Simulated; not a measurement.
# NbN under pressure

The calculation used DFT PBEsol, scalar-relativistic, plane waves, PAW. Cutoff 420 eV, 18×18×8 k-points (Γ-centred), Fermi-Dirac smearing of 0.15 eV. No spin polarisation. Phonons by linear response, acoustic sum rule imposed.

Equilibrium structure at this level:
```
CELL_PARAMETERS angstrom
2.95982 0.00000 0.00000
-1.47991 2.56328 0.00000
0.00000 0.00000 5.50530
ATOMIC_POSITIONS crystal
Nb 0.33333 0.66667 0.25000
Nb 0.66667 0.33333 0.75000
N 0.00000 0.00000 0.00000
N 0.00000 0.00000 0.50000
```

In a metal, frequencies and elastic constants depend on the k mesh and the smearing, soft modes and shear constants most.

Optical modes at Γ (cm⁻¹) at zero pressure: 177, 340, 458, 488, 631, 659.

Task: Under hydrostatic pressure the same modes lie at 190, 355, 491, 517, 668, 692 cm⁻¹. What is the pressure, and how much has the cell shrunk?

Result: 11 GPa; the volume is 3.0 % smaller.

This form isn't the usual stable structure of the compound at low pressure.

Cost: 2 runs of about 6.9 core-minutes in all, on Arm Neoverse V2, AMD EPYC 9R45 (Zen 5) (shared hosts).